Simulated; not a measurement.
**A run on SnS with fluorine replacing S**

```yaml
crystal:
  lattice:
    - [6.1356595761, -5.8981204543, 0.0]
    - [0.0, 11.7962409086, 0.0]
    - [0.0, 0.0, 8.18064652]
  atoms:
    - { symbol: Sn, position: [0.3333333333, 0.7948845067, 0.125] }
    - { symbol: Sn, position: [0.3333333333, 0.7948845067, 0.625] }
    - { symbol: Sn, position: [0.6666666667, 0.4615511733, 0.125] }
    - { symbol: Sn, position: [0.6666666667, 0.4615511733, 0.625] }
    - { symbol: Sn, position: [0.0, 0.12821784, 0.125] }
    - { symbol: Sn, position: [0.0, 0.12821784, 0.625] }
    - { symbol: Sn, position: [0.3333333333, 0.5384488267, 0.375] }
    - { symbol: Sn, position: [0.3333333333, 0.5384488267, 0.875] }
    - { symbol: Sn, position: [0.6666666667, 0.2051154933, 0.375] }
    - { symbol: Sn, position: [0.6666666667, 0.2051154933, 0.875] }
    - { symbol: Sn, position: [0.0, 0.87178216, 0.375] }
    - { symbol: Sn, position: [0.0, 0.87178216, 0.875] }
    - { symbol: F, position: [0.3333333333, 0.0127921667, 0.125] }
    - { symbol: S, position: [0.3333333333, 0.0127921667, 0.625] }
    - { symbol: S, position: [0.6666666667, 0.6794588333, 0.125] }
    - { symbol: S, position: [0.6666666667, 0.6794588333, 0.625] }
    - { symbol: S, position: [0.0, 0.3461255, 0.125] }
    - { symbol: S, position: [0.0, 0.3461255, 0.625] }
    - { symbol: S, position: [0.3333333333, 0.3205411667, 0.375] }
    - { symbol: S, position: [0.3333333333, 0.3205411667, 0.875] }
    - { symbol: S, position: [0.6666666667, 0.9872078333, 0.375] }
    - { symbol: S, position: [0.6666666667, 0.9872078333, 0.875] }
    - { symbol: S, position: [0.0, 0.6538745, 0.375] }
    - { symbol: S, position: [0.0, 0.6538745, 0.875] }
total_charge: 1
kpoints:
  mp_grid: { grid: [3, 3, 3] }
scf:
  occupations: { method: fermi_dirac, width: 0.01 }
  convergence: { dr2_threshold: 0.0 }
  max_iter: 80
hamiltonian:
  xc: pbe
  pseudopotentials: { kind: paw }
output:
  forces: true
  stress: true
  populations: true
  efg:
    quadrupole_moments_barn: { Sn: -0.132, S: -0.0694 }
    contact_densities: true
```

The quadrupole moment typed for Sn is that of the 23.9 keV Mössbauer state of ¹¹⁹Sn; the ground state has I = 1/2 and no quadrupole moment.

```sh
dft run input.yaml --threads 1 --pin off --max-ram 3072MiB --backend cpu --events-out ev --progress --plain --runs-dir out
```

Problem. Does this calculation finish, and if not, why?

Solution. The input was rejected before any iteration. The input holds an SCF threshold far outside the usual range. The program says:

```
Error: invalid value for `scf.convergence.dr2_threshold`: must be finite and > 0; got 0 eV
```

Against a sound input the change was `scf.convergence.dr2_threshold`: not typed → 0.0; `scf.max_iter`: not typed → 80.

With the sound settings the run converges and gives V_zz (10²¹ V/m²) Sn1 11.90 (η 0.05), Sn2 -17.12 (η 0.06), Sn3 -17.01 (η 0.04), Sn4 -17.00 (η 0.04), Sn7 -17.96 (η 0.06), Sn9 -19.95 (η 0.59), among others; a site carries the number of its first atom in the input. The defect repeats with the cell of 24 atoms, so it feels its images: sites between two images don't show the values beside a lone defect, and zeros or small values of η there can come from the images' arrangement. S and Sn carry a gradient in the pure host already, so the values there aren't the defect's effect alone. A uniform background compensates the cell's charge. Without spin–orbit coupling (the program notes it for Sn) the gradients can shift by some per cent, and by up to a factor of two, as the program warns. With a gap of 0.7 eV on this mesh, small gradients can still move by 0.1 × 10²¹ V/m² or more as the k-mesh gets denser. The neighbours have not yet relaxed around the defect (largest force 0.86 eV/Å), so a real crystal will differ.
